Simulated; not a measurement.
# Al5C3N: which input changes reach the field gradients?

Cell: an entry of the Crystallography Open Database (COD), taken as it stands.

Space group P6_3mc (No. 186); a = 3.2800, c = 21.5500 Å, γ = 120.00°.

```csv
site,Wyckoff,site symmetry,x,y,z
Al1,2a,3m.,0.0000,0.0000,0.1500
Al3,2b,3m.,0.3333,0.6667,0.0440
Al5,2b,3m.,0.3333,0.6667,0.4560
Al7,2a,3m.,0.0000,0.0000,0.3440
Al9,2b,3m.,0.3333,0.6667,0.2400
C11,2b,3m.,0.3333,0.6667,0.1330
C13,2a,3m.,0.0000,0.0000,0.0010
C15,2b,3m.,0.3333,0.6667,0.3690
N,2a,3m.,0.0000,0.0000,0.2500
```

One atom of each set is listed.

Reference run. Method: Kohn–Sham DFT, PBE, plane waves and PAW, scalar-relativistic, 420 eV cutoff, Γ-centred 12×12×2 k-points, Fermi–Dirac smearing 0.05 eV.

It gives V_zz (10²¹ V/m²) Al1 6.64 (η 0.00), C15 1.99 (η 0.00), N -0.54 (η 0.00), among others. Each of these runs changes the input as listed (caps on SCF iterations aside):

A. total_charge: not typed → 1; scf.occupations.width: 0.05 → not typed; scf.occupations.method: fermi_dirac → tetrahedron
B. scf.mixing.preconditioner: not typed → kerker; accuracy: not typed → high

Problem. How does each run end, and how far do the gradients move?

Solution. 

| run | Al1 V_zz (η) | C15 V_zz (η) | N V_zz (η) | largest change of a gradient tensor, all atoms | note |
| --- | --- | --- | --- | --- | --- |
| A | 6.63 (0.00) | -0.65 (0.00) | -0.39 (0.00) | 2.64 | converged; cell charge +1 on a uniform background; odd number of electrons without spin polarisation |
| B | 6.64 (0.00) | 1.99 (0.00) | -0.54 (0.00) | 0.00 | converged |

Run A moves them most, on C15 (V_zz from 1.99 to -0.65).

Run A changes total_charge, scf.occupations together, so the table can't tell their shares apart.

On the reference run: At this cell the principal stresses reach 6 GPa in size with PBE, which can matter for small gradients. The largest force is 2.0 eV/Å, so the atoms aren't at the calculated equilibrium and relaxing them would move these values. The run finds no gap above 0.1 eV (a metal, or nearly one), so the gradients can move by 10 % or more with the k-mesh. Semilocal functionals make gaps too small and can close them, so the real compound need not be a metal.

Run times: 3 timed runs behind this (inputs of 18 atoms) needed 46 to 63 s of wall time each, on one thread of Arm Neoverse V1. Launch command: `dft run input.yaml --threads 1 --pin off --max-ram 2560MiB --backend cpu --events-out ev --progress --plain --runs-dir out`. The hosts were shared with other jobs. The program was a development build.
